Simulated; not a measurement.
## GeSe, space group Fm-3m: a charge-density difference against the sublattices, step by step

Program: an electronic-structure code, Python API.

At the Python prompt:
```pycon
>>> import warnings
>>> import dft
>>> import numpy as np
>>> config = {
...     "smearing": "Marzari-Vanderbilt",
...     "cutoff": 460,
...     "mesh": (5, 5, 5),
... }
>>> vectors0 = np.array([
...     [0.0, 2.80845, 2.80845],
...     [2.80845, 0.0, 2.80845],
...     [2.80845, 2.80845, 0.0],
... ])
>>> sites = [
...     ("Ge", (0.0, 0.0, 0.0)),
...     ("Se", (0.5, 0.5, 0.5)),
... ]
>>> def crystal_on(cell):
...     crystal = dft.Crystal(lattice=dft.Lattice.of(cell))
...     for symbol, position in sites:
...         crystal = crystal.atom(symbol, position)
...     return crystal
...
>>> warnings.simplefilter("ignore", dft.DeckWarning)
>>> # same cell, cutoff and mesh for the crystal and its parts
>>> def solve(crystal):
...     return (
...         crystal.calculation()
...         .functional(dft.Functional.LDA)
...         .occupations(config["smearing"])
...         .basis(config["cutoff"], grid_basis="typed")
...         .kpoints(*config["mesh"])
...         .density()
...         .run(threads=1)
...     )
...
>>> whole = solve(crystal_on(vectors0))
>>> difference = whole.density().channels[0].density_e_per_ang3.copy()
>>> binding = whole.report["free_energy_ev"]
>>> for element in ["Ge", "Se"]:
...     part = dft.Crystal(lattice=dft.Lattice.of(vectors0))
...     for symbol, position in sites:
...         if symbol == element:
...             part = part.atom(symbol, position)
...     alone = solve(part)
...     difference -= alone.density().channels[0].density_e_per_ang3
...     binding -= alone.report["free_energy_ev"]
...     print(f"{element} sublattice: {alone.report['n_electrons']:g} electrons, {alone.report['n_iterations']} iterations")
...
Ge sublattice: 14 electrons, 6 iterations
Se sublattice: 16 electrons, 6 iterations
>>> voxel = abs(np.linalg.det(vectors0)) / difference.size
>>> print(f"energy of the crystal less its unpolarised sublattices: {binding / len(sites):.4f} eV/atom")
energy of the crystal less its unpolarised sublattices: -2.4901 eV/atom
>>> print(f"net charge of the difference {difference.sum() * voxel:.5f} e, charge moved {0.5 * np.abs(difference).sum() * voxel:.3f} e")
net charge of the difference 0.00000 e, charge moved 0.324 e
>>> print(f"extremes {difference.min():.4f} and {difference.max():.4f} e/A^3")
extremes -0.0640 and 0.0577 e/A^3
>>> for (symbol, position) in sites:
...     index = tuple(int(round(p * n)) % n for p, n in zip(position, difference.shape))
...     print(f"  change of the pseudo-density at the grid point nearest {symbol}: {difference[index]:+.4f} e/A^3")
...
  change of the pseudo-density at the grid point nearest Ge: -0.0098 e/A^3
  change of the pseudo-density at the grid point nearest Se: -0.0640 e/A^3
```

Notes:
- The fields are valence quantities on the plane-wave grid; their values near the nuclei depend on the potentials.
- The structure comes from a database of computed cells and needn't be a stable or known phase.
- Charge moved counts every rearrangement, bonding and polarisation too, and is no transfer between atoms; the bare sublattices are artificial references. Values near the nuclei depend on the potentials.
- The whole script took 1.8 s on 1 thread of Intel(R) Xeon(R) 6975P-C (Granite Rapids), with other jobs on the host, peak memory 0.37 GiB.
